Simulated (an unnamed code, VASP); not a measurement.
# Cross-check of GaAs between VASP and the unnamed code, part 4 of 4

Wanted: the spread between two codes on one cell, functional and k mesh. The cell is taken from a series of runs on this material, whose earlier steps may have relaxed, scaled, displaced or heated it; both programs get it as it stands.

VASP 6.6.1 and the unnamed code.

So far. Step 6 (VASP: single point, r2SCAN, spin-orbit coupling, pair 2): The run ends at a pressure of 1.89 GPa, with forces up to 0.0017 eV/Å.

## (8) the unnamed code: single point, r2SCAN, spin-orbit coupling, pair 3

Level of this step: the unnamed code beside VASP: Kohn-Sham DFT, plane waves, r2SCAN, spin-orbit coupling (unnamed code).

With cell and atoms fixed, the geometry can't cause a difference; cores, projectors, grids and the points listed under the comparison can. The cell compared in this pair holds 44.73 Å³, against 44.38 Å³ for the pair before.

The cell is taken from a series of runs on this material, whose earlier steps may have relaxed, scaled, displaced or heated it; both programs get it as it stands.

input.yaml reads:

```yaml
crystal:
  lattice:
    - [0.0268621795, 2.8310136756, 2.8310136756]
    - [2.8310136756, 0.0268621795, 2.8310136756]
    - [2.8310136756, 2.8310136756, 0.0268621795]
  atoms:
    - { symbol: Ga, position: [-0.0006242861, -0.0006242861, -0.0006242861] }
    - { symbol: As, position: [0.7506242861, 0.7506242861, 0.7506242861] }
kpoints:
  mp_grid: { grid: [6, 6, 6] }
hamiltonian:
  xc: r2scan
  pseudopotentials: { kind: paw_fr, paw: { folder: soft_1 } }
scf:
  occupations: { method: gaussian, width: 0.01 }
  n_extra_bands: 16
output:
  eigenvalues: true
  eigenstates:
    kpoints:
      - [0.0, 0.0, 0.0]
      - [3.4202e-05, 0.003604559, 0.003604559]
      - [0.003604559, 3.4202e-05, 0.003604559]
      - [0.003604559, 0.003604559, 3.4202e-05]
      - [0.002572992, 0.002572992, 0.005097616]
      - [-0.002524623, 0.002524623, 0.0]
      - [0.002572992, 0.005097616, 0.002572992]
      - [-0.002524623, 0.0, 0.002524623]
      - [0.005097616, 0.002572992, 0.002572992]
      - [0.0, -0.002524623, 0.002524623]
      - [0.004181932, 0.004181932, 0.004181932]
      - [1.9747e-05, 1.9747e-05, 0.004142439]
      - [1.9747e-05, 0.004142439, 1.9747e-05]
      - [0.004142439, 1.9747e-05, 1.9747e-05]
      - [-3.4202e-05, -0.003604559, -0.003604559]
      - [-0.003604559, -3.4202e-05, -0.003604559]
      - [-0.003604559, -0.003604559, -3.4202e-05]
      - [-0.002572992, -0.002572992, -0.005097616]
      - [0.002524623, -0.002524623, 0.0]
      - [-0.002572992, -0.005097616, -0.002572992]
      - [0.002524623, 0.0, -0.002524623]
      - [-0.005097616, -0.002572992, -0.002572992]
      - [0.0, 0.002524623, -0.002524623]
      - [-0.004181932, -0.004181932, -0.004181932]
      - [-1.9747e-05, -1.9747e-05, -0.004142439]
      - [-1.9747e-05, -0.004142439, -1.9747e-05]
      - [-0.004142439, -1.9747e-05, -1.9747e-05]
      - [0.000128257, 0.013517095, 0.013517095]
      - [0.013517095, 0.000128257, 0.013517095]
      - [0.013517095, 0.013517095, 0.000128257]
      - [0.009648721, 0.009648721, 0.019116059]
      - [-0.009467338, 0.009467338, 0.0]
      - [0.009648721, 0.019116059, 0.009648721]
      - [-0.009467338, 0.0, 0.009467338]
      - [0.019116059, 0.009648721, 0.009648721]
      - [0.0, -0.009467338, 0.009467338]
      - [0.015682246, 0.015682246, 0.015682246]
      - [7.4049e-05, 7.4049e-05, 0.015534147]
      - [7.4049e-05, 0.015534147, 7.4049e-05]
      - [0.015534147, 7.4049e-05, 7.4049e-05]
      - [-0.000128257, -0.013517095, -0.013517095]
      - [-0.013517095, -0.000128257, -0.013517095]
      - [-0.013517095, -0.013517095, -0.000128257]
      - [-0.009648721, -0.009648721, -0.019116059]
      - [0.009467338, -0.009467338, 0.0]
      - [-0.009648721, -0.019116059, -0.009648721]
      - [0.009467338, 0.0, -0.009467338]
      - [-0.019116059, -0.009648721, -0.009648721]
      - [0.0, 0.009467338, -0.009467338]
      - [-0.015682246, -0.015682246, -0.015682246]
      - [-7.4049e-05, -7.4049e-05, -0.015534147]
      - [-7.4049e-05, -0.015534147, -7.4049e-05]
      - [-0.015534147, -7.4049e-05, -7.4049e-05]
      - [0.0, 0.5, 0.0]
      - [3.4202e-05, 0.503604559, 0.003604559]
      - [0.003604559, 0.500034202, 0.003604559]
      - [0.003604559, 0.503604559, 3.4202e-05]
      - [0.002572992, 0.502572992, 0.005097616]
      - [-0.002524623, 0.502524623, 0.0]
      - [0.002572992, 0.505097616, 0.002572992]
      - [-0.002524623, 0.5, 0.002524623]
      - [0.005097616, 0.502572992, 0.002572992]
      - [0.0, 0.497475377, 0.002524623]
      - [0.004181932, 0.504181932, 0.004181932]
      - [1.9747e-05, 0.500019747, 0.004142439]
      - [1.9747e-05, 0.504142439, 1.9747e-05]
      - [0.004142439, 0.500019747, 1.9747e-05]
      - [-3.4202e-05, 0.496395441, -0.003604559]
      - [-0.003604559, 0.499965798, -0.003604559]
      - [-0.003604559, 0.496395441, -3.4202e-05]
      - [-0.002572992, 0.497427008, -0.005097616]
      - [0.002524623, 0.497475377, 0.0]
      - [-0.002572992, 0.494902384, -0.002572992]
      - [0.002524623, 0.5, -0.002524623]
      - [-0.005097616, 0.497427008, -0.002572992]
      - [0.0, 0.502524623, -0.002524623]
      - [-0.004181932, 0.495818068, -0.004181932]
      - [-1.9747e-05, 0.499980253, -0.004142439]
      - [-1.9747e-05, 0.495857561, -1.9747e-05]
      - [-0.004142439, 0.499980253, -1.9747e-05]
      - [0.000128257, 0.513517095, 0.013517095]
      - [0.013517095, 0.500128257, 0.013517095]
      - [0.013517095, 0.513517095, 0.000128257]
      - [0.009648721, 0.509648721, 0.019116059]
      - [-0.009467338, 0.509467338, 0.0]
      - [0.009648721, 0.519116059, 0.009648721]
      - [-0.009467338, 0.5, 0.009467338]
      - [0.019116059, 0.509648721, 0.009648721]
      - [0.0, 0.490532662, 0.009467338]
      - [0.015682246, 0.515682246, 0.015682246]
      - [7.4049e-05, 0.500074049, 0.015534147]
      - [7.4049e-05, 0.515534147, 7.4049e-05]
      - [0.015534147, 0.500074049, 7.4049e-05]
      - [-0.000128257, 0.486482905, -0.013517095]
      - [-0.013517095, 0.499871743, -0.013517095]
      - [-0.013517095, 0.486482905, -0.000128257]
      - [-0.009648721, 0.490351279, -0.019116059]
      - [0.009467338, 0.490532662, 0.0]
      - [-0.009648721, 0.480883941, -0.009648721]
      - [0.009467338, 0.5, -0.009467338]
      - [-0.019116059, 0.490351279, -0.009648721]
      - [0.0, 0.509467338, -0.009467338]
      - [-0.015682246, 0.484317754, -0.015682246]
      - [-7.4049e-05, 0.499925951, -0.015534147]
      - [-7.4049e-05, 0.484465853, -7.4049e-05]
      - [-0.015534147, 0.499925951, -7.4049e-05]
      - [0.5, 0.5, 0.5]
      - [0.500034202, 0.503604559, 0.503604559]
      - [0.503604559, 0.500034202, 0.503604559]
      - [0.503604559, 0.503604559, 0.500034202]
      - [0.502572992, 0.502572992, 0.505097616]
      - [0.497475377, 0.502524623, 0.5]
      - [0.502572992, 0.505097616, 0.502572992]
      - [0.497475377, 0.5, 0.502524623]
      - [0.505097616, 0.502572992, 0.502572992]
      - [0.5, 0.497475377, 0.502524623]
      - [0.504181932, 0.504181932, 0.504181932]
      - [0.500019747, 0.500019747, 0.504142439]
      - [0.500019747, 0.504142439, 0.500019747]
      - [0.504142439, 0.500019747, 0.500019747]
      - [0.499965798, 0.496395441, 0.496395441]
      - [0.496395441, 0.499965798, 0.496395441]
      - [0.496395441, 0.496395441, 0.499965798]
      - [0.497427008, 0.497427008, 0.494902384]
      - [0.502524623, 0.497475377, 0.5]
      - [0.497427008, 0.494902384, 0.497427008]
      - [0.502524623, 0.5, 0.497475377]
      - [0.494902384, 0.497427008, 0.497427008]
      - [0.5, 0.502524623, 0.497475377]
      - [0.495818068, 0.495818068, 0.495818068]
      - [0.499980253, 0.499980253, 0.495857561]
      - [0.499980253, 0.495857561, 0.499980253]
      - [0.495857561, 0.499980253, 0.499980253]
      - [0.500128257, 0.513517095, 0.513517095]
      - [0.513517095, 0.500128257, 0.513517095]
      - [0.513517095, 0.513517095, 0.500128257]
      - [0.509648721, 0.509648721, 0.519116059]
      - [0.490532662, 0.509467338, 0.5]
      - [0.509648721, 0.519116059, 0.509648721]
      - [0.490532662, 0.5, 0.509467338]
      - [0.519116059, 0.509648721, 0.509648721]
      - [0.5, 0.490532662, 0.509467338]
      - [0.515682246, 0.515682246, 0.515682246]
      - [0.500074049, 0.500074049, 0.515534147]
      - [0.500074049, 0.515534147, 0.500074049]
      - [0.515534147, 0.500074049, 0.500074049]
      - [0.499871743, 0.486482905, 0.486482905]
      - [0.486482905, 0.499871743, 0.486482905]
      - [0.486482905, 0.486482905, 0.499871743]
      - [0.490351279, 0.490351279, 0.480883941]
      - [0.509467338, 0.490532662, 0.5]
      - [0.490351279, 0.480883941, 0.490351279]
      - [0.509467338, 0.5, 0.490532662]
      - [0.480883941, 0.490351279, 0.490351279]
      - [0.5, 0.509467338, 0.490532662]
      - [0.484317754, 0.484317754, 0.484317754]
      - [0.499925951, 0.499925951, 0.484465853]
      - [0.499925951, 0.484465853, 0.499925951]
      - [0.484465853, 0.499925951, 0.499925951]
      - [0.0, 0.0, 0.0]
      - [3.4202e-05, 0.003604559, 0.003604559]
      - [0.003604559, 3.4202e-05, 0.003604559]
      - [0.003604559, 0.003604559, 3.4202e-05]
      - [0.002572992, 0.002572992, 0.005097616]
      - [-0.002524623, 0.002524623, 0.0]
      - [0.002572992, 0.005097616, 0.002572992]
      - [-0.002524623, 0.0, 0.002524623]
      - [0.005097616, 0.002572992, 0.002572992]
      - [0.0, -0.002524623, 0.002524623]
      - [0.004181932, 0.004181932, 0.004181932]
      - [1.9747e-05, 1.9747e-05, 0.004142439]
      - [1.9747e-05, 0.004142439, 1.9747e-05]
      - [0.004142439, 1.9747e-05, 1.9747e-05]
      - [-3.4202e-05, -0.003604559, -0.003604559]
      - [-0.003604559, -3.4202e-05, -0.003604559]
      - [-0.003604559, -0.003604559, -3.4202e-05]
      - [-0.002572992, -0.002572992, -0.005097616]
      - [0.002524623, -0.002524623, 0.0]
      - [-0.002572992, -0.005097616, -0.002572992]
      - [0.002524623, 0.0, -0.002524623]
      - [-0.005097616, -0.002572992, -0.002572992]
      - [0.0, 0.002524623, -0.002524623]
      - [-0.004181932, -0.004181932, -0.004181932]
      - [-1.9747e-05, -1.9747e-05, -0.004142439]
      - [-1.9747e-05, -0.004142439, -1.9747e-05]
      - [-0.004142439, -1.9747e-05, -1.9747e-05]
      - [0.000128257, 0.013517095, 0.013517095]
      - [0.013517095, 0.000128257, 0.013517095]
      - [0.013517095, 0.013517095, 0.000128257]
      - [0.009648721, 0.009648721, 0.019116059]
      - [-0.009467338, 0.009467338, 0.0]
      - [0.009648721, 0.019116059, 0.009648721]
      - [-0.009467338, 0.0, 0.009467338]
      - [0.019116059, 0.009648721, 0.009648721]
      - [0.0, -0.009467338, 0.009467338]
      - [0.015682246, 0.015682246, 0.015682246]
      - [7.4049e-05, 7.4049e-05, 0.015534147]
      - [7.4049e-05, 0.015534147, 7.4049e-05]
      - [0.015534147, 7.4049e-05, 7.4049e-05]
      - [-0.000128257, -0.013517095, -0.013517095]
      - [-0.013517095, -0.000128257, -0.013517095]
      - [-0.013517095, -0.013517095, -0.000128257]
      - [-0.009648721, -0.009648721, -0.019116059]
      - [0.009467338, -0.009467338, 0.0]
      - [-0.009648721, -0.019116059, -0.009648721]
      - [0.009467338, 0.0, -0.009467338]
      - [-0.019116059, -0.009648721, -0.009648721]
      - [0.0, 0.009467338, -0.009467338]
      - [-0.015682246, -0.015682246, -0.015682246]
      - [-7.4049e-05, -7.4049e-05, -0.015534147]
      - [-7.4049e-05, -0.015534147, -7.4049e-05]
      - [-0.015534147, -7.4049e-05, -7.4049e-05]
magnetization:
  noncollinear: true
  spin_orbit: true
checkpoint:
  read: start.run
  write: ck
  compress: false
  write_wavefunctions: false
  write_every: 100000
```

Run with:

```
> dft run input.yaml --threads 4 --pin off --max-ram 9216MiB --backend cpu --events-out ev --progress --plain --runs-dir out
```

Numbers of over 12 decimals in the logs are rounded to 6 here.

Log:

```text
[...]
Crystal: 2 atoms, lattice volume = 44.733 Å³
Basis set: ecut = 500 eV, 1145 PW (Γ), exchange–correlation on 120×120×120 points (64 copies of the dense FFT grid, shifted against one another)
Bands: 44, of which v1, the nominal top of the filled ones, is band 28 counted from 1 (27 counted from 0)
Symmetry: 6 space group operations + 6 with time reversal
[...]
k-point 0: bands = [... 24 lower, 7.8930, 7.8930, 7.9630, 7.9630, 8.9092, 8.9092, 11.7190, 11.7190, ... 12 higher]
  k-point 1: bands = [... 24 lower, 7.2826, 7.2882, 7.5114, 7.5139, 9.8515, 9.8534, 12.3379, 12.3442, ... 12 higher]
  k-point 2: bands = [... 24 lower, 6.7100, 6.7117, 6.9243, 6.9269, 9.3983, 9.3993, 12.8034, 12.8040, ... 12 higher]
  k-point 31: bands = [... 24 lower, 6.5840, 6.5840, 6.7878, 6.7878, 9.3708, 9.3708, 12.8445, 12.8445, ... 12 higher]
[key lines of the parts left out:]
SCF converged after 3 iterations
Magnetization: |M| = 0.0000 μB,  M = (+0.0000, +0.0000, +0.0000) μB
Free energy (F): -8650.270561 eV
Fermi energy:    8.436057 eV
```

Run time: 78 s. Hardware: 4 threads of Intel Xeon at 2.50GHz (Skylake/Cascade Lake), shared host; peak memory 0.93 GiB.

## (9) VASP: single point, r2SCAN, spin-orbit coupling, pair 3

The same cell, functional, mesh and smearing now go to VASP, with its own data sets.

INCAR reads:

```
SYSTEM = GaAs
PREC = Accurate
ENCUT = 440
EDIFF = 1E-06
NELM = 200
ISMEAR = 0
SIGMA = 0.01
LREAL = .FALSE.
ALGO = Normal
METAGGA = R2SCAN
LASPH = .TRUE.
LNONCOLLINEAR = .TRUE.
MAGMOM = 0 0 0 0 0 0
NBANDS = 30
GGA_COMPAT = .FALSE.
LSORBIT = .TRUE.
LORBIT = 11
LWAVE = .FALSE.
LCHARG = .FALSE.
ISIF = 2
EFERMI = MIDGAP
LMIXTAU = .TRUE.
KPAR = 2
```

POSCAR reads:

```
GaAs
1.0
    0.0268621795      2.8310136756      2.8310136756
    2.8310136756      0.0268621795      2.8310136756
    2.8310136756      2.8310136756      0.0268621795
Ga As
1 1
Direct
    0.9993757139      0.9993757139      0.9993757139
    0.7506242861      0.7506242861      0.7506242861
```

KPOINTS reads:

```
Automatic mesh
0
Gamma
6 6 6
0 0 0
```

PAW data sets: Ga_d and As (PBE family, release 64).

Run with:

```
> mpirun -np 2 vasp_ncl
```

Log:

```text
[... set-up lines as in an earlier step ...]
 entering main loop
       N       E                     dE             d eps       ncg     rms          rms(c)
DAV:   1     0.105154759326E+03    0.10515E+03   -0.78409E+03  3678   0.158E+03
DAV:   2    -0.128321137836E+02   -0.11799E+03   -0.11143E+03  3524   0.416E+02
DAV:   3    -0.286154959556E+02   -0.15783E+02   -0.15576E+02  3984   0.111E+02
DAV:   4    -0.291163395605E+02   -0.50084E+00   -0.49998E+00  3966   0.217E+01
[...]
DAV:  15    -0.270460483333E+02   -0.77191E-04   -0.63429E-05  3626   0.884E-02    0.999E-03
DAV:  16    -0.270460567468E+02   -0.84135E-05   -0.44639E-06  3982   0.271E-02    0.469E-03
DAV:  17    -0.270460565661E+02    0.18075E-06   -0.13970E-06  3182   0.158E-02
   1 F= -.27046057E+02 E0= -.27046057E+02  d E =0.000000E+00  mag=    -0.0000     0.0000     0.0000
```

From OUTCAR (step 9):

```text
  Total        0.3515115      0.3515115      0.3515115     -0.1698416     -0.1698416     -0.1698416
  in kB       12.5898228     12.5898228     12.5898228     -6.0830891     -6.0830891     -6.0830891
  external PRESSURE =      12.5898228 kB  Pullay stress =       0.0000000 kB

 POSITION                                       TOTAL-FORCE (eV/Angst)
 -----------------------------------------------------------------------------------
      5.68534      5.68534      5.68534         0.001399      0.001399      0.001399
      4.27022      4.27022      4.27022        -0.001399     -0.001399     -0.001399
 -----------------------------------------------------------------------------------
    total drift:                                0.004014      0.004014      0.004014

  FREE ENERGIE OF THE ION-ELECTRON SYSTEM (eV)
  ---------------------------------------------------
  free  energy   TOTEN  =       -27.0460565661 eV

  energy  without entropy=      -27.0460565661  energy(sigma->0) =      -27.04605657

 magnetization (x)
# of ion       s       p       d       tot
------------------------------------------
    1        0.000   0.000   0.000   0.000
    2        0.000  -0.000   0.000  -0.000
--------------------------------------------------
tot          0.000  -0.000   0.000   0.000

 magnetization (y)
# of ion       s       p       d       tot
------------------------------------------
    1        0.000   0.000  -0.000  -0.000
    2        0.000   0.000   0.000   0.000
--------------------------------------------------
tot          0.000   0.000  -0.000  -0.000

 magnetization (z)
# of ion       s       p       d       tot
------------------------------------------
    1        0.000   0.000   0.000   0.000
    2        0.000  -0.000   0.000  -0.000
--------------------------------------------------
tot          0.000  -0.000   0.000   0.000

[... 1 part as in an earlier step ...]

[... 2 further parts left out ...]
[key lines of the parts left out:]
E-fermi :   4.3882
```

The run ends at a pressure of 1.26 GPa, with forces up to 0.0024 eV/Å.

## (10) Side by side

What differs besides the data sets and the points named for the pairs above, as far as they apply: the data sets hold 28 valence electrons in the unnamed code (on its PAW fully relativistic soft_1 files) and 18 in VASP. Total energies have different zeros and are not compared.

Both answers:

| quantity | unnamed code | VASP | difference |
| --- | --- | --- | --- |
| gap on the k mesh (eV) | 0.946 | 0.920 | +0.026 |

A gap on the mesh is an upper bound, since the band edges may lie between its points.

## (11) What came out

```json
{
 "difference in gap on the k mesh (single point, r2SCAN, spin-orbit coupling, pair 1)": "0.026 eV",
 "difference in gap on the k mesh (single point, r2SCAN, spin-orbit coupling, pair 2)": "0.026 eV",
 "difference in gap on the k mesh (single point, r2SCAN, spin-orbit coupling, pair 3)": "0.026 eV"
}
```

In words: The difference in gap on the k mesh is 0.026 eV (single point, r2SCAN, spin-orbit coupling, pair 1), within the 0.08 eV picked in this series as the mark of a large difference. The data sets hold unlike numbers of valence electrons (28 in the unnamed code and 18 in VASP), so part of the differences may come from the potentials. 2 further pairs of this series are not shown here. Such differences can come from data sets, numerical settings and the points named under the comparisons, not from the functional's error against experiment.

[Lines on the potential files, build, host, timing and source positions are cut from VASP's logs without a mark.]

[Logs are printed without paths, hosts, clocks, repeated set-up lines and the standing remarks that a program may print on its own settings, such as how far it seeks lower states.]

[Hosts, paths, dates, database ids (printed as entryN), source tags and the programs' standing remarks are cut or masked in the printed files.]

[VASP runs that did not converge can be left out without a line of their own.]
